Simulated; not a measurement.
## TiC: stiffness from a series of strains

```yaml
crystal:
  lattice:
    - [0.00000, 2.16400, 2.16400]
    - [2.16400, 0.00000, 2.16400]
    - [2.16400, 2.16400, 0.00000]
  atoms:
    - { symbol: Ti, position: [0.00000, 0.00000, 0.00000] }
    - { symbol: C, position: [0.50000, 0.50000, 0.50000] }
```

Atoms are numbered in the order listed.

The cell is COD entry 9012564, as deposited and not checked against the literature; nothing was relaxed.

Level of theory: DFT, PBE, all-electron LAPW, scalar-relativistic.

The runs use a Γ-centred 16×16×16 k mesh, Fermi–Dirac smearing of 0.03 eV, basis error target 1 meV/atom, no spin polarisation.

The strain is applied along the Cartesian axes of the cell as listed (the other components stay zero). Fractional coordinates are held (clamped ions).

σ is the change of stress from the unstrained cell, whose pressure is 0.84 GPa (positive in compression); in σ tension is positive, so slopes are stress–strain coefficients at that pressure. In a metal the k mesh adds noise.

Only quantities that a quadratic follows smoothly over the whole series are listed; rougher ones are left out.

```csv
εzz,σzz (GPa),σxx (GPa)
-0.0300,-18.26,-3.92
-0.0200,-11.42,-2.61
-0.0100,-5.35,-1.31
0.0000,0.00,0.00
0.0200,9.10,2.44
0.0300,13.02,3.53
```

Problem. Fit the series and read off the stiffness at zero strain.

Solution. Least-squares fits y = p0 + p1 x + p2 x² to the rows give σzz (GPa): p1 = 518, p2 = -3000; σxx (GPa): p1 = 125, p2 = -200. So C11 = 518 GPa and C12 = 125 GPa, which gives B = (C11 + 2 C12)/3 = 256 GPa.

Problem. One run, at εzz = 0.0100, is withheld. Predict its row.

Solution. The fits give 4.94, 1.22; the run gave 4.77, 1.26.

Time and hardware: 7 timed runs behind this (inputs of 2 atoms) took 14 to 41 s of wall time each (median 38 s), on one thread of Intel Xeon Platinum 8375C (Ice Lake), where recorded. Launch command of the longest: `dft run input.yaml --threads 1 --pin off --max-ram 3072MiB --backend cpu --events-out ev --progress --plain --runs-dir out`. Some hosts were shared with other jobs. The program was a development build.
